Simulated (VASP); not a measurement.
Ti2AlC:

```
Ti Al C
1.0
     3.05745    0.00000    0.00000
    -1.52872    2.64783    0.00000
     0.00000    0.00000   13.68598
Ti Al C
4 2 2
Direct
  0.33333 0.66667 0.08401
  0.66667 0.33333 0.58401
  0.66667 0.33333 0.91599
  0.33333 0.66667 0.41599
  0.33333 0.66667 0.75000
  0.66667 0.33333 0.25000
  0.00000 0.00000 0.00000
  0.00000 0.00000 0.50000
```

The cell comes from a database or a generator and needn't be the stable form of this composition.

```yaml
Program: VASP 6.6.1
Task: relaxation of cell and atoms
Functional: PBEsol
Potentials_or_basis: VASP PAW PBE potentials, release 64 (Ti_sv, Al, C)
Cutoff: 600 eV
k_mesh: 15 × 15 × 3
Occupations: methfessel-paxton, width 0.1 eV
Spin: no spin polarisation
```

At the start: pressure -3.2 GPa; volume 13.85 Å³/atom.

Question: How do energy, volume and symmetry change on relaxing?

Answer: Over 6 steps the energy falls by 3.0 meV/atom and the volume is 13.61 Å³/atom (-1.7 %); space group P6_3/mmc (No. 194, to 0.05 Å).

Step by step:
| step | energy change (eV) | largest force (eV/Å) | pressure (GPa) | volume (Å³) |
| --- | --- | --- | --- | --- |
| 1 | 0.0000 | 0.3403 | -3.19 | 110.80 |
| 2 | 0.0204 | 0.4685 | 4.73 | 106.43 |
| 3 | -0.0239 | 0.0151 | 0.01 | 108.91 |
| 4 | -0.0239 | 0.0078 | 0.04 | 108.88 |
| 5 | -0.0242 | 0.0083 | 0.08 | 108.89 |
| 6 | -0.0242 | 0.0084 | 0.08 | 108.89 |

Final structure:
```yaml
crystal:
  lattice:
    - [3.03745, 0.00000, 0.00000]
    - [-1.51872, 2.63051, 0.00000]
    - [0.00000, 0.00000, 13.62784]
  atoms:
    - { symbol: Ti, position: [0.33333, 0.66667, 0.08346] }
    - { symbol: Ti, position: [0.66667, 0.33333, 0.58346] }
    - { symbol: Ti, position: [0.66667, 0.33333, 0.91654] }
    - { symbol: Ti, position: [0.33333, 0.66667, 0.41654] }
    - { symbol: Al, position: [0.33333, 0.66667, 0.75000] }
    - { symbol: Al, position: [0.66667, 0.33333, 0.25000] }
    - { symbol: C, position: [0.00000, 0.00000, 0.00000] }
    - { symbol: C, position: [0.00000, 0.00000, 0.50000] }
```

Caveat: the PAW data sets were made with another functional, which shifts forces and pressure a little.

Timing: the PBEsol cell relaxation behind this (8 atoms in its input) took 5.6 min of wall time on 2 MPI ranks of Intel Xeon 6975P-C (Granite Rapids). Launch command: `mpirun -np 2 vasp_std > vasp.out`. The host was shared, so the time is rough.
